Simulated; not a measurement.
Input and command of a plane-wave DFT calculation:

```yaml
crystal:
  lattice:
    - [4.4793992862, 0.0744017806, -0.0500039351]
    - [0.0744017806, 4.2775366693, -0.2023037849]
    - [-0.0318273187, -0.1287656065, 2.6115469632]
  atoms:
    - { symbol: Mo, position: [0.5028973859, 0.4979916455, 0.0006450816] }
    - { symbol: Mo, position: [-0.0037133546, -3.07511e-05, 0.0015584861] }
    - { symbol: "N", position: [0.8884449726, 0.3902506881, 0.4985042253] }
    - { symbol: "N", position: [0.1143761225, 0.6103742182, 0.496908054] }
    - { symbol: "N", position: [0.3863459651, 0.1167563307, 0.5029789788] }
    - { symbol: "N", position: [0.6116489085, 0.8846578686, 0.4994051742] }
basis:
  ecutwfc: 420
kpoints:
  mp_grid: { grid: [8, 8, 12] }
hamiltonian:
  xc: pbesol
scf:
  occupations: { method: gaussian, width: 0.15 }
output:
  forces: true
  stress: true
  eigenvalues: true
```

```bash
dft run input.yaml --threads 2 --pin off --max-ram 5120MiB --backend cpu --events-out ev --progress --plain --runs-dir out
```

Processor: Arm Neoverse V1, 2 threads, on a host shared with other jobs.

Estimate time, memory and problem size.

About 27 s on 2 threads of Arm Neoverse V1 (shared host), peak memory 0.73 GiB. It solves 30 bands at 388 k points (the mesh reduced by symmetry) with about 985 plane waves, in 7 SCF iterations.
